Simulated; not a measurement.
NaBi:

```xyz
2
Lattice="3.4052 0.0000 0.0000 0.0000 3.4052 0.0000 0.0000 0.0000 4.8671" Properties=species:S:1:pos:R:3 pbc="T T T"
Bi    0.0000    0.0000    0.0000
Na    1.7026    1.7026    2.4336
```

The cell is a database's computed one.

Base run:

| Quantity | Value |
| --- | --- |
| Program | unnamed code |
| Functional | BLYP |
| Potentials or basis | built-in PAW |
| Cutoff | 420 eV (not typed: the program's choice for these potentials) |
| k mesh | 8 × 8 × 6 |
| Occupations | fermi-dirac, width 0.05 eV |
| Spin | no spin polarisation |

Its results: band gap on the k mesh none (metal or under the smearing width); pressure 2.6 GPa.

Question: After a change of settings the same cell gave: band gap on the k mesh none (metal or under the smearing width); pressure 0.0 GPa. Which change was it?
A. functional from BLYP to revPBE
B. functional from BLYP to RPBE
C. functional from BLYP to r2SCAN; cutoff from 420 eV (not typed: the program's choice for these potentials) to 500 eV (not typed: the program's choice for these potentials)

Answer: C.

Caveats: spin-orbit coupling is left out, which moves the levels of the heavy elements; the PAW data sets come from PBE, with cores solved anew for the run's functional, which leaves a small shift of forces and pressure.

Runs at the PBE level aren't shown here.

Wall-clock times with 2 atoms in the input: RPBE band structure, 5.7 s; revPBE band structure, 5.8 s; BLYP band structure, 6 s; r2SCAN band structure, 14 s. They ran on 2 threads of Intel Xeon at 2.5 GHz (Skylake/Cascade Lake). Each time covers all that its run computed. The hosts were shared, and the program was a development build.
